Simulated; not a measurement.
# How much do the gradients of Rb₂TiSi₃O₉ depend on the method?

Cell: a computed structure from the Materials Project (it need not be an observed phase).

Space group P6_3/m (No. 176); a = 7.0022, c = 10.1043 Å, γ = 120.00°.

```
site  Wyckoff  site symmetry       x       y       z
  Rb       4f            3..  0.6667  0.3333  0.9400
  Ti       2b           -3..  0.0000  0.0000  0.0000
  Si       6h            m..  0.7616  0.1405  0.2500
 O13      12i              1  0.2076  0.9601  0.8870
 O25       6h            m..  0.0845  0.5856  0.7500
```

One atom of each set is listed.

First run. The numbers come from a DFT calculation (PBE, plane waves and PAW, scalar-relativistic, 420 eV cutoff, Γ-centred 4×4×3 k-points, Fermi–Dirac smearing 0.02 eV).

```
site  V_zz (10²¹ V/m²)     η
  Rb              5.73  0.00
  Ti             -1.40  0.00
  Si              3.38  0.89
 O13              6.03  0.08
 O25              8.21  0.38
```

Second run. The same atoms and settings, except that the functional is r2SCAN and the cutoff is 500 eV.

Question: What does the second run give?

Answer: 

```tsv
site	V_zz	η	change of V_zz
Rb	5.98	0.00	+0.25
Ti	-1.26	0.00	+0.14
Si	3.39	0.90	+0.01
O13	6.04	0.08	+0.01
O25	8.15	0.39	-0.06
```

The largest change of V_zz is on Rb, from 5.73 to 5.98. In per cent, |V_zz| changes by +4 on Rb, -10 on Ti, 0 on Si, -1 to 0 on O (all sites that start above 0.5).

Without spin–orbit coupling (the program notes it for Rb) the gradients can shift by some per cent, and by up to a factor of two, as the program warns.
For the second run: At this cell the principal stresses reach 5 GPa in size with r2SCAN, which can matter for small gradients. The largest force is 0.4 eV/Å, so the atoms aren't at the calculated equilibrium and relaxing them would move these values.

Timing: of two timed runs behind this (inputs of 30 atoms), the shorter took 38 s of wall time and the longer 87 s, on one thread of Arm Neoverse V2. Launch command: `dft run input.yaml --threads 1 --pin off --max-ram 2560MiB --backend cpu --events-out ev --progress --plain --runs-dir out`. The hosts were shared, so the times are rough. The program was a development build.
